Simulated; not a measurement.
**ZrH₂: computed properties**

Computed with DFT r2SCAN, scalar-relativistic, plane waves, PAW.

Settings: cutoff 500 eV, Γ-centred mesh 16×16×16 on the computed 3-atom cell, Gaussian smearing of 0.10 eV; no spin polarisation.

The structure is relaxed at this level of theory with its symmetry kept. Whether it is the stable form of this composition wasn't checked.

```cif
data_structure
_symmetry_space_group_name_H-M 'I4/mmm'
_symmetry_Int_Tables_number 139
_cell_length_a 3.5219
_cell_length_b 3.5219
_cell_length_c 4.4290
_cell_angle_alpha 90.000
_cell_angle_beta 90.000
_cell_angle_gamma 90.000
_cell_volume 54.94
loop_
_atom_site_label
_atom_site_type_symbol
_atom_site_symmetry_multiplicity
_atom_site_Wyckoff_symbol
_atom_site_fract_x
_atom_site_fract_y
_atom_site_fract_z
_atom_site_occupancy
Zr1 Zr 2 a 0.00000 0.00000 0.00000 1
H1 H 4 d 0.00000 0.50000 0.25000 1
```

(1) Formation energy from the elements' standard states (uncorrected)?

(2) Density of states at the Fermi level?

(3) Löwdin character within 0.5 eV of the Fermi level?

(4) Bulk modulus?

(5) Its pressure derivative?

(6) Bader charges (e)?

## Answers

(1) -0.637 eV/atom.

(2) 0.53 states/eV per cell.

(3) Zr 4d 97 %.

(4) 137 GPa.

(5) 3.8.

(6) Zr (1 in the cell) 1.60, H (2 in the cell) -0.80.

Cost: 6 runs of about 6.6 core-minutes in all, on Arm Neoverse V1 (shared hosts).